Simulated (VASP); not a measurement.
**TePd under changes of volume**

One of the cells (20.562 Å³/atom); the others are scaled copies at fixed shape and fractional positions:

```xyz
4
Lattice="4.1341 0.0000 0.0000 -2.0670 3.5802 0.0000 0.0000 0.0000 5.5569" Properties=species:S:1:pos:R:3 pbc="T T T"
Te    2.0670    1.1934    4.1677
Te    0.0000    2.3868    1.3892
Pd    0.0000    0.0000    2.7784
Pd    4.1341    0.0000    0.0000
```

```yaml
Program: VASP 6.6.1
Functional: LDA
Potentials_or_basis: VASP PAW LDA potentials, release 64 (Te, Pd)
Cutoff: 520 eV
k_mesh: 6 × 6 × 4
Occupations: fermi-dirac, width 0.05 eV
Spin: no spin polarisation
```

```csv
volume (Å³/atom),energy over the lowest point (meV/atom),pressure (GPa)
19.739,?,?
20.150,2.99,2.6
20.562,0.00,-0.1
20.973,3.39,-2.4
21.384,12.42,-4.5
```

**Question.** What does the run at 19.739 Å³/atom give?

**Answer.** Energy over the lowest point 13.24 meV/atom; pressure 5.6 GPa.

Worked out: A Birch-Murnaghan fit of order 2 (a polynomial in V^(-2/3)) to the other rows has its minimum at 20.54 Å³/atom with B0 = V·E''(V) = 123 GPa at fixed shape and positions, which overstates the stiffness. It gives 12.92 meV/atom at 19.739 Å³/atom, against the run's 13.24, and -dE/dV = 5.3 GPa, against 5.6.

Energies are extrapolated to zero smearing.

Timing: 5 timed runs behind this (LDA equation of state; inputs of 4 atoms) took 16 to 25 s of wall time each (median 20 s), on 2 MPI ranks of Intel Xeon Platinum 8488C (Sapphire Rapids). Launch command: `mpirun -np 2 vasp_std > vasp.out`. The hosts were shared with other jobs, which can slow a run.
